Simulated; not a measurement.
⁶⁷Zn quadrupole couplings across 4 crystals

All values are calculated (DFT, r2SCAN, plane waves and PAW, scalar-relativistic, 500 eV cutoff), not measured. Q = 122.0 mb (Pyykkö 2018), I = 5/2. The cells come from the COD and the Materials Project (computed, not necessarily observed phases), with the atoms as given or relaxed (PBE, cell held). Calculated pressures reach 3 GPa in size and forces 0.5 eV/Å in them. Spin–orbit coupling is left out. At most two sites a crystal are listed; metals, magnetic cells and gradients under 0.03 × 10²¹ V/m² (0.12 where the gap is under 1 eV) that symmetry doesn't force to zero are left out, and those under about 0.1 are uncertain even in sign. On Zn the PAW files miss all-electron gradients by over 10 % at some sites.

```
  crystal  space group                              first shell of Zn  C_Q (MHz)     η
  Zn2GeO4          R-3                             4 O at 1.94–1.97 Å       6.03  0.83
  Zn2GeO4          R-3         4 O at 1.94–1.98 Å; also 1 O at 3.17 Å       6.46  0.71
   Zn3As2     P4_2/nmc                            4 As at 2.46–2.77 Å       16.3  0.11
   Zn3As2     P4_2/nmc  4 As at 2.48–2.82 Å; also 3 Zn at 3.06–3.09 Å       21.7  0.25
CaZnGe2O6         C2/c                             6 O at 2.08–2.18 Å          ?     ?
     ZnF2         Pbcn                             6 F at 1.99–2.08 Å          ?     ?
```

Task: Estimate the withheld values.

Result: CaZnGe2O6 (6 O at 2.08–2.18 Å): C_Q = -3.15 MHz, η = 0.52; ZnF2 (6 F at 1.99–2.08 Å): C_Q = -2.85 MHz, η = 0.14.

By the number of first neighbours, |C_Q| spans 6.0 to 22 MHz with 4, 2.8 to 3.2 MHz with 6.

In Zn3As2 small gradients can still move by 0.1 × 10²¹ V/m² or more with the k-mesh.

Time and hardware: 4 timed runs behind this (inputs of 12 to 42 atoms) took 47 s to 3.2 min of wall time each, on 1 to 4 threads of various AMD EPYC and Intel Xeon processors. Launch command of the longest: `dft run input.yaml --threads 1 --pin off --max-ram 3072MiB --backend cpu --events-out ev --progress --plain --runs-dir out`. The hosts were shared, and the program was a development build.
